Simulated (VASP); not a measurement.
Runs of VASP 6.6.1 on KCaF3. Symmetry: Pm-3m, No. 221, cubic system. Conventional cell: a = 4.482 Å, b = 4.482 Å, c = 4.482 Å, α = 90.00°, β = 90.00°, γ = 90.00°. Ca (site symmetry m-3m) has 6 F at 2.24 Å as nearest neighbours. K (site symmetry m-3m) has 12 F at 3.17 Å as nearest neighbours. Around F (site symmetry 4/mmm) lie 2 Ca at 2.24 Å. The cell comes from a database or a generator and needn't be the stable form of this composition.

```tsv
task	level	potentials or basis	cell	cutoff (eV)	smearing	other keys	gap on the mesh (eV)	pressure (GPa)
electron localisation function	PBE+TS	VASP PAW PBE potentials, release 64 (Ca_sv, K_sv, F)	as given	520	tetrahedron	-	6.13	-0.9
electric field gradients	SCAN+D3	VASP PAW PBE potentials, release 64 (Ca_sv, K_sv, F)	volume scaled by 1.08	520	tetrahedron	NBANDS = 22	(b)	(a)
optical spectrum	vdW-DF	VASP PAW PBE potentials, release 64 (Ca_sv, K_sv, F)	atoms moved at random, drawn with an rms of 0.1 Å	520	gaussian 0.05 eV	-	6.30	1.6
band structure	AM05	VASP PAW PBE potentials, release 64 (Ca_sv_GW, K_sv_GW, F_GW)	cell strained at random at fixed volume	550	gaussian 0.05 eV	-	6.23	-
density of states	revTPSS+D3(BJ)	VASP PAW PBE potentials, release 64 (Ca_sv, K_sv, F)	as given	520	gaussian 0.01 eV	-	6.47	-2.1
```

Alike in all rows: no spin polarisation; k mesh 6 × 6 × 6.

**Question.** Fill in the values left out.

**Answer.** (a) -5.4; (b) 6.48.

Caveats: the PAW data sets were made with another functional, which shifts forces and pressure a little (some runs); spectra need much finer meshes, so this one isn't converged (some runs); independent-particle spectra lack excitons (some runs); the cutoff is under 1.25 times the usual one of these potentials, so pressure, stress and relaxed cells hold a basis-set (Pulay) error (some runs).

A k mesh can miss the band edges.

Time and hardware: 5 timed runs behind this (inputs of 5 atoms) needed 39 s to 8 min of wall time each (median 4.4 min), on one MPI rank of Intel Xeon Platinum 8488C (Sapphire Rapids). Of these: AM05 band structure, 5.7 min. Launch command of the longest: `mpirun -np 1 vasp_std > vasp.out`. The hosts were shared with other jobs.
